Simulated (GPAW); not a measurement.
Runs of GPAW 26.7.0 on Zr. It takes space group Im-3m (No. 229, cubic). Conventional cell: a = 3.620 Å, b = 3.620 Å, c = 3.620 Å, α = 90.00°, β = 90.00°, γ = 90.00°. Zr (site symmetry m-3m) is surrounded by 8 Zr at 3.14 Å. This isn't the form of Zr at room conditions, which is hcp.

```csv
task,level,U,gap on the mesh (eV),pressure (GPa)
single point,PBE+U,Zr d U = 4 eV,none,8.1
single point,PBE+U,Zr d U = 3 eV,none,(b)
single point,PBE+U,Zr d U = 2 eV,none,1.8
single point,PBE+U,Zr d U = 1 eV,none,-1.0
single point,PBE,-,none,-3.6
single point,PBE+U,Zr d U = 6 eV,none,15.4
single point,PBE+U,Zr d U = 5 eV,none,(a)
```

Alike in all rows: potentials or basis GPAW PAW data sets (gpaw-data 1.2.1), pw; no spin polarisation; cell as given; k mesh 10 × 10 × 10; cutoff (eV) 600; smearing fermi-dirac 0.05 eV.

**Question.** Estimate the missing entries.

**Answer.** (a) 11.6; (b) 4.8.

Caveats: U without spin polarisation on a metal has little footing (some runs); the U is typed as a test and isn't derived for this compound (some runs).

A k mesh can miss the band edges, and the runs leave out spin-orbit coupling on Zr.

A gap of «none» marks a metal or a gap under the smearing width.

Wall time of the runs: PBE single point, 22 s; PBE+U single point (6 runs), 20 to 24 s each. They ran on one thread of Intel Xeon Platinum 8259CL (Skylake/Cascade Lake). Each time covers all that its run computed. The hosts were shared with other jobs, which can slow a run.
